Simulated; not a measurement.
Turn this script for the program, Python API into the input file that the command-line program reads.

Run as a notebook:

```python
from collections import Counter
from dataclasses import dataclass
from pathlib import Path
import json
import warnings

import dft as az
from ase.data import atomic_numbers
import numpy as np
from pymatgen.core import Structure
import spglib
```

```python
@dataclass(frozen=True)
class RunConfig:
    xc: str = "pbesol"
    kmesh: tuple[int, ...] = (7, 7, 6)
    filling: str = "Fermi-Dirac"
```

```python
cfg = RunConfig()
```

```python
warnings.simplefilter("ignore", az.DeckWarning)
```

```python
lattice = az.Lattice.of(
    [2.877, 0.0, 0.0],
    [0.0, 2.877, 0.0],
    [0.0, 0.0, 3.585],
)
sites = [
    ("Mn", [0.0, 0.0, 0.0]),
    ("Pd", [0.5, 0.5, 0.5]),
]
structure = az.Crystal(lattice=lattice)
for symbol, position in sites:
    structure = structure.atom(symbol, position)
structure = structure.moments(Mn=2.8)
```

```python
[site.symbol for site in structure.resolved().sites]
```

    ['Mn', 'Pd']

```python
# settings of the run
setup = (
    structure.calculation()
    .functional(cfg.xc)
    .pseudopotentials("paw")
    .kpoints(*cfg.kmesh)
    .occupations(cfg.filling, width=100 * az.meV)
    .spin("collinear")
    .compute(density=True, potential=True, electron_localization_function=True, output_files={"volumetric_format": "npy"})
)
res = setup.run(events_out="events.ndjson")
summary = res.report

summary["converged"], summary["free_energy_ev"]
```

    (True, -10775.52949296169)

```python
summary["n_electrons"]
```

    33.0

```python
summary["n_iterations"], summary["closed_by"]
```

    (14, 'deck_thresholds')

```python
with open("events.ndjson") as stream:
    kinds = Counter(json.loads(line)["event"] for line in stream)
print("events:", {kind: kinds[kind] for kind in ("scf_iter", "scf_done", "notice", "finished")})

print("%-22s %14.5f eV" % ("F = E - TS", summary["free_energy_ev"]))
print("%-22s %14.5f eV" % ("E", summary["internal_energy_ev"]))
print("%-22s %14.5f eV" % ("Harris-Foulkes", summary["harris_foulkes_ev"]))
print("%-22s %14.5f eV" % ("Fermi level", summary["fermi_energy_ev"]))
```

    events: {'scf_iter': 14, 'scf_done': 1, 'notice': 3, 'finished': 1}
    F = E - TS               -10775.52949 eV
    E                        -10775.49906 eV
    Harris-Foulkes           -10775.52949 eV
    Fermi level                  17.24386 eV

```python
print("site moments (muB):", [round(m, 2) for m in summary["site_moments_mub"]])
print("electrons up, down:", [round(n, 3) for n in summary["spin_occupation_sums"]])
```

    site moments (muB): [3.89, 0.36]
    electrons up, down: [18.69, 14.31]

```python
spg_cell = (res.lattice.cell_ang, [s.position_frac for s in res.lattice.sites], [atomic_numbers[s.symbol] for s in res.lattice.sites])
# space group as spglib finds it
found = spglib.get_symmetry_dataset(spg_cell, symprec=1e-3)
print(found.international, found.number, "point group", found.pointgroup)
for site, letter, group in zip(res.lattice.sites, found.wyckoffs, found.site_symmetry_symbols):
    print(f"  {site.symbol:2s} Wyckoff {letter}  site symmetry {group}")
```

    P4/mmm 123 point group 4/mmm
      Mn Wyckoff a  site symmetry 4/mmm
      Pd Wyckoff d  site symmetry 4/mmm

```python
final = Structure(res.lattice.cell_ang, [s.symbol for s in res.lattice.sites], [s.position_frac for s in res.lattice.sites])
# count neighbours out to a fixed multiple of the shortest distance
for index, (site, neighbours) in enumerate(zip(final, final.get_all_neighbors(5.5))):
    first = min(n.nn_distance for n in neighbours)
    shell = [n for n in neighbours if n.nn_distance < 1.2 * first]
    mean = sum(n.nn_distance for n in shell) / len(shell)
    print(f"atom {index} {site.specie.symbol}: {len(shell)} neighbours within 1.2 of the shortest distance, mean {mean:.3f} A")
```

    atom 0 Mn: 12 neighbours within 1.2 of the shortest distance, mean 2.767 A
    atom 1 Pd: 12 neighbours within 1.2 of the shortest distance, mean 2.767 A

```python
folder = Path(res.write_results("fields"))
print("densities in e/A^3, potentials in eV, ELF without unit")
for name in sorted(p.name for p in folder.glob("*.npy")):
    field = np.load(folder / name)
    print(f"{name:16s} {str(field.shape):16s} min {field.min():10.4f}  mean {field.mean():10.4f}  max {field.max():10.4f}")
```

    densities in e/A^3, potentials in eV, ELF without unit
    elf.npy          (20, 20, 24)     min     0.1182  mean     0.2777  max     0.9045
    elf_dn.npy       (20, 20, 24)     min     0.0326  mean     0.2992  max     0.9059
    elf_up.npy       (20, 20, 24)     min     0.1610  mean     0.2613  max     0.9031
    rho.npy          (20, 20, 24)     min     0.1326  mean     1.1121  max    28.4981
    rho_spin.npy     (20, 20, 24)     min    -0.0132  mean     0.1476  max     8.0812
    v_es.npy         (20, 20, 24)     min   -75.1616  mean     8.8493  max    20.6897
    v_tot_dn.npy     (20, 20, 24)     min  -102.3569  mean    -3.2564  max    11.7834
    v_tot_up.npy     (20, 20, 24)     min  -102.2231  mean    -3.8203  max    12.0766

`input.yaml`:
```yaml
crystal:
  lattice:
    - [2.877, 0.0, 0.0]
    - [0.0, 2.877, 0.0]
    - [0.0, 0.0, 3.585]
  atoms:
    - { symbol: Mn, position: [0.0, 0.0, 0.0] }
    - { symbol: Pd, position: [0.5, 0.5, 0.5] }
kpoints:
  mp_grid: { grid: [7, 7, 6] }
hamiltonian:
  xc: pbesol
  pseudopotentials: { kind: paw }
magnetization:
  spin_polarized: true
  per_species: { Mn: 2.8 }
scf:
  occupations: { method: fermi_dirac, width: 0.1 }
output:
  write_density: true
  write_potential: true
  volumetric_format: npy
  elf: true
```

The program run on that file:
```console
$ dft run input.yaml --threads 1 --pin off --max-ram 3072MiB --backend cpu --events-out ev --progress --plain --runs-dir out
Engine: dft, x86_64-unknown-linux-gnu
Pseudopotentials: kind: paw
Pseudopotential: Mn, paw, valence charge 15, recommended cutoff 420 eV (normal), Mn.paw
Pseudopotential: Pd, paw, valence charge 18, recommended cutoff 420 eV (normal), Pd.paw
Functional definition: PBEsol
  exchange = pbesol_x
  correlation = pbesol_c
Crystal: 2 atoms, lattice volume = 29.674 Å³
Basis set: ecut = 420 eV, 575 PW (Γ)
Bands: 22, of which v1, the nominal top of the filled ones, is band 17 counted from 1 (16 counted from 0)
Symmetry: 16 space group operations
Space group: P4/mmm (ITA 123), of the structure as read, at distance tolerance 3.1e-5 Å
Magnetic group: BNS 123.339 (UNI 999), of the structure as read, at distance tolerance 3.1e-5 Å
k-points: 40 of 294
Non-local potential: Mn, projectors of the file, l = 0: 3, l = 1: 2, l = 2: 3, l = 3: 1
Non-local potential: Pd, projectors of the file, l = 0: 2, l = 1: 2, l = 2: 2, l = 3: 1
PAW form: soft (Blöchl's): semilocal exchange-correlation on the pseudo side does not see the compensation charge
PAW frozen core: Mn, regenerated for the run's functional, and the local potential with it (the file was generated under x = pbe(κ = 0.804, μ = 0.2195149727645171), c = pbe(β = 0.06672455060314922))
PAW frozen core: Pd, regenerated for the run's functional, and the local potential with it (the file was generated under x = pbe(κ = 0.804, μ = 0.2195149727645171), c = pbe(β = 0.06672455060314922))
PAW one-centre angular grid: Mn, 590 points (default); XC on 64 Gauss nodes
PAW one-centre angular grid: Pd, 590 points (default); XC on 64 Gauss nodes
Initial density: superposition of atomic densities (chi_scale 0.1, normalization cell)
Starting moments: Σ|m| = 2.8 μB on 1 of 2 sites
Initial wavefunctions: pseudopotential atomic-orbital guess
Functional: x = pbesol(κ = 0.804, μ = 0.12345679012345678), c = pbesol(β = 0.046)
SCF iter   1: F=—  HF=-10777.625822 eV  |F-HF|=—  |Δ(HF+E_count)|=         —  Δρ=1.27e-1 (↑1.26e-1 ↓1.27e-1)  dr2=2.58e1  dr2_m=3.44e-1  M=3.154 μB ∫|m|=3.216 μB  β_m=0.30  ethr=3.10e-3  ⟨swp⟩=4.4  Hψ=6505  notcnv=0
Mixer restart at iter 1: flushing history
preconditioner: auto → none  [metal: Δε(μ)=0.023 eV  Ē_g=6.917 eV  σ=0.100 eV  W_gap=0.06  n_scr=6 (ndim 8)  ℏωp=28.1 eV  f_vac=0.000  D(μ)=3.25/eV (n_scr^D=40)  sad-step TF]
SCF iter   2: F=—  HF=-10775.893065 eV  |F-HF|=—  |Δ(HF+E_count)|=    1.73e0  Δρ=8.07e-2 (↑6.59e-2 ↓8.07e-2)  dr2=2.59e0  dr2_m=1.08e0  M=4.018 μB ∫|m|=4.053 μB  β_m=0.38  ethr=3.10e-3  ⟨swp⟩=3.0  Hψ=4056  notcnv=0
SCF iter   3: F=—  HF=-10775.596514 eV  |F-HF|=—  |Δ(HF+E_count)|=   2.97e-1  Δρ=5.99e-2 (↑5.99e-2 ↓4.49e-2)  dr2=2.18e-1  dr2_m=7.07e-1  M=4.335 μB ∫|m|=4.377 μB  β_m=0.52  ethr=3.10e-3  ⟨swp⟩=2.3  Hψ=3098  notcnv=0
SCF iter   4: F=—  HF=-10775.722950 eV  |F-HF|=—  |Δ(HF+E_count)|=         —  Δρ=3.41e-2 (↑3.41e-2 ↓2.72e-2)  dr2=8.24e-1  dr2_m=1.00e-2  M=4.298 μB ∫|m|=4.347 μB  β_m=0.65  ethr=6.62e-4  ⟨swp⟩=3.1  Hψ=4054  notcnv=0
Mixer restart at iter 4: flushing history
SCF iter   5: F=—  HF=-10776.000701 eV  |F-HF|=—  |Δ(HF+E_count)|=   2.78e-1  Δρ=6.61e-2 (↑6.61e-2 ↓2.52e-2)  dr2=2.10e0  dr2_m=1.29e-1  M=4.364 μB ∫|m|=4.436 μB  β_m=0.42  ethr=6.62e-4  ⟨swp⟩=3.6  Hψ=4533  notcnv=0  defer=2  recentre
SCF iter   6: F=—  HF=-10775.522750 eV  |F-HF|=—  |Δ(HF+E_count)|=   4.78e-1  Δρ=1.16e-2 (↑6.15e-3 ↓1.16e-2)  dr2=3.03e-2  dr2_m=1.68e-2  M=4.374 μB ∫|m|=4.433 μB  β_m=0.47  ethr=6.62e-4  ⟨swp⟩=3.1  Hψ=4336  notcnv=0
SCF iter   7: F=—  HF=-10775.528416 eV  |F-HF|=—  |Δ(HF+E_count)|=   5.67e-3  Δρ=6.44e-3 (↑6.44e-3 ↓5.19e-3)  dr2=1.14e-3  dr2_m=9.04e-3  M=4.377 μB ∫|m|=4.440 μB  β_m=0.73  ethr=9.18e-5  ⟨swp⟩=2.3  Hψ=3194  notcnv=0  defer=1
SCF iter   8: F=—  HF=-10775.529724 eV  |F-HF|=—  |Δ(HF+E_count)|=   1.31e-3  Δρ=2.18e-3 (↑1.42e-3 ↓2.18e-3)  dr2=3.89e-4  dr2_m=8.31e-4  M=4.380 μB ∫|m|=4.448 μB  β_m=0.63  ethr=3.46e-6  ⟨swp⟩=2.2  Hψ=2741  notcnv=0  defer=1
SCF iter   9: F=—  HF=-10775.529528 eV  |F-HF|=—  |Δ(HF+E_count)|=   1.97e-4  Δρ=8.76e-4 (↑8.41e-4 ↓8.76e-4)  dr2=8.72e-6  dr2_m=1.97e-4  M=4.380 μB ∫|m|=4.447 μB  β_m=0.79  ethr=1.18e-6  ⟨swp⟩=2.2  Hψ=2672  notcnv=0  defer=1
SCF iter  10: F=—  HF=-10775.529496 eV  |F-HF|=—  |Δ(HF+E_count)|=   3.18e-5  Δρ=2.69e-4 (↑2.69e-4 ↓1.41e-4)  dr2=1.27e-5  dr2_m=9.64e-6  M=4.380 μB ∫|m|=4.447 μB  β_m=0.90  ethr=2.64e-8  ⟨swp⟩=2.5  Hψ=3064  notcnv=0  defer=1
SCF iter  11: F=—  HF=-10775.529493 eV  |F-HF|=—  |Δ(HF+E_count)|=   2.64e-6  Δρ=7.82e-5 (↑6.60e-5 ↓7.82e-5)  dr2=6.88e-7  dr2_m=1.31e-6  M=4.380 μB ∫|m|=4.447 μB  β_m=0.82  ethr=2.64e-8  ⟨swp⟩=2.3  Hψ=2553  notcnv=0  defer=1
SCF iter  12: F=—  HF=-10775.529493 eV  |F-HF|=—  |Δ(HF+E_count)|=   1.21e-7  Δρ=1.78e-5 (↑1.24e-5 ↓1.78e-5)  dr2=5.00e-8  dr2_m=5.68e-8  M=4.380 μB ∫|m|=4.447 μB  β_m=0.91  ethr=2.08e-9  ⟨swp⟩=2.0  Hψ=2377  notcnv=0  defer=1
SCF iter  13: F=—  HF=-10775.529493 eV  |F-HF|=—  |Δ(HF+E_count)|=  5.02e-10  Δρ=1.20e-6 (↑1.20e-6 ↓8.40e-7)  dr2=4.32e-10  dr2_m=2.21e-10  M=4.380 μB ∫|m|=4.447 μB  β_m=0.89  ethr=1.52e-10  ⟨swp⟩=2.0  Hψ=2412  notcnv=0  defer=1
SCF iter  14: F=-10775.529493 eV  HF=-10775.529493 eV  |F-HF|=6.37e-11  |Δ(HF+E_count)|=  9.09e-12  Δρ=2.14e-7 (↑2.11e-7 ↓2.14e-7)  dr2=6.93e-11  dr2_m=6.42e-13  M=4.380 μB ∫|m|=4.447 μB  ethr=1.31e-12  ⟨swp⟩=1.5  Hψ=4781  notcnv=0
SCF 1 converged in 14 iterations: F = -10775.529493 eV  dr2 = 6.93e-11
  greatest PAW one-centre occupation: 1.002 electrons in one spin orbital (limit 2), on the Mn atom at site 0 (counted from 0), in its partial waves of l = 1
the search or the solves at the SCF's close seem to have found levels that the self-consistency loop had missed (the run counts 1). By its estimate they hold under 1e-12 electrons; where the run keeps them, the occupations were computed again with them
SCF converged after 14 iterations
Magnetization: 4.3796 μB (18.6898 up, 14.3102 down)
Absolute magnetization: 4.4470 μB (∫|ρ↑−ρ↓|, with the PAW one-centre terms)
Spin contamination: 0.0856 ħ² per cell (⟨S²⟩ above its minimum at these occupations)
Per-site moments (μB) at R_I (Å): [(3.8897475943314754, 1.1184472353411168), (0.35910497259590357, 1.1184472353411168)]
Free energy (F): -10775.529493 eV
Harris-Foulkes:  -10775.529493 eV  (|F-HF|=6.37e-11)
Internal energy: -10775.499056 eV  (E = F + TS)
E sigma→0 (E₀):  -10775.514275 eV
Entropy (-TS):   -0.030437 eV (-15.218 meV/atom)
Fermi energy:    17.243856 eV
--- Per-component energies (eV) ---
  E_band       = -394.479837
  E_kinetic    = 813.769813
  E_local      = -3694.621808  (includes V_loc(G=0)·N_el)
  E_nonlocal   = 468.120169
  E_hartree    = 1502.493263
  E_xc         = -279.128575
  E_vxc        = -354.349732  (∫ρ·V_xc dr)
  E_paw        = -4958.715963  (= ΣΔE_a)
  E_vpaw       = -632.385090  (= ΣTr[D̂ρ^β])
  E_aug_tail   = 0.000193  (compensation charges beyond the density's cutoff)
  E_ewald      = -4627.888324
  E_core_change = 0.472174  (= ΣΔE_core)
  E_smearing   = -0.030437  (= −TS)
  E_closure    = 0.000000  (closes the sum)
  Σ components = -10775.529493   (vs F -10775.529493, Δ=0.00e0)
--- Band table (eV; the first three rows and the last of 80) ---
  k-point 0 ↑: bands = ["-67.4104", "-63.5819", "-33.2071", "-33.0824", "-33.0824", "-32.4041", "-32.4041", "-32.3892", "9.2241", "11.8185", "12.0345", "14.0125", "14.0125", "14.7836", "15.0209", "15.8066", "16.4393", "16.7161", "16.7161", "20.9712", "27.4640", "27.4640"]
  k-point 1 ↑: bands = ["-67.4102", "-63.5819", "-33.2026", "-33.0797", "-33.0797", "-32.4067", "-32.4067", "-32.3982", "9.5994", "11.9606", "12.1748", "14.1173", "14.1173", "14.5921", "15.1090", "15.7000", "16.3367", "16.4225", "16.4225", "19.3638", "28.1749", "28.1749"]
  k-point 2 ↑: bands = ["-67.4099", "-63.5820", "-33.1933", "-33.0743", "-33.0743", "-32.4164", "-32.4121", "-32.4121", "10.6298", "12.2074", "12.5484", "14.1174", "14.4276", "14.4276", "15.3540", "15.4462", "15.7694", "15.7694", "16.0626", "16.8733", "30.0490", "30.0490"]
  k-point 39 ↓: bands = ["-67.0734", "-59.3807", "-32.8712", "-32.8704", "-32.8436", "-28.3812", "-28.3806", "-28.2996", "12.8723", "13.2703", "13.3722", "15.6741", "16.0305", "16.1607", "16.5476", "17.4500", "19.4470", "20.0629", "23.7978", "23.8733", "25.7173", "25.7412"]
```

Reading the output:
- Absolute energies stand on the zero of these potentials, so only differences at equal settings mean something. A total without «per atom» is that of the cell as typed.
- Other magnetic orders than the one started from may lie lower.
- The mesh is modest for a metal, so energies can be off by several to tens of meV an atom and pressures by half a GPa or more; differences at equal mesh fare better.
- The zero of the levels is a convention of the potentials, so an absolute Fermi energy is no work function.
- Densities and potentials on the grid are those of the valence electrons, and inside the cores they hang on the potentials used.
- The starting cell is as deposited in a crystallographic database; the results hold for this polymorph, which needn't be the stable one.
- By the engine's processor time: 4.5 s on 1 thread of Intel(R) Xeon(R) Processor @ 2.30GHz, on a shared host, peak memory 0.59 GiB.

(A comment or docstring line of the script was reworded after the run, the code is as it ran; lines on the test bed's own set-up are left out of the output.)
